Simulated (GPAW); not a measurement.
Crystal: Si.

```xyz
2
Lattice="0.0000 2.7219 2.7219 2.7219 0.0000 2.7219 2.7219 2.7219 0.0000" Properties=species:S:1:pos:R:3 pbc="T T T"
Si    2.7219    2.7219    2.7219
Si    4.0828    4.0828    4.0828
```

| Quantity | Value |
| --- | --- |
| Program | GPAW 26.7.0 |
| Task | relaxation of cell and atoms |
| Functional | revPBE |
| Potentials or basis | the program's PAW data sets (release 1.2.1) made for this functional |
| Cutoff | 600 eV |
| Basis | pw |
| k mesh | 8 × 8 × 8 |
| Occupations | fermi-dirac, width 0.05 eV |
| Spin | no spin polarisation |

At the start: pressure 2.8 GPa; volume 20.16 Å³/atom.

Problem. Where does the relaxation end?

Solution. Over 3 steps the energy falls by 5.3 meV/atom and the volume is 20.77 Å³/atom (+3.0 %); space group Fd-3m (No. 227, to 0.05 Å).

The path:
| step | energy change (eV) | largest force (eV/Å) | pressure (GPa) | volume (Å³) |
| --- | --- | --- | --- | --- |
| 1 | 0.0000 | 0.0000 | 2.80 | 40.33 |
| 2 | -0.0047 | 0.0000 | 2.07 | 40.64 |
| 3 | -0.0107 | 0.0000 | 0.07 | 41.55 |

Final structure:
```xyz
2
Lattice="0.0000 2.7490 2.7490 2.7490 0.0000 2.7490 2.7490 2.7490 0.0000" Properties=species:S:1:pos:R:3 pbc="T T T"
Si    2.7490    2.7490    2.7490
Si    4.1234    4.1234    4.1234
```

Caveat: the real-space grid changes only in steps as the cell moves.

Run time: the revPBE cell relaxation behind this (2 atoms in its input) needed 25 s on one thread of Arm Neoverse V1. The host was shared, so the time is rough.
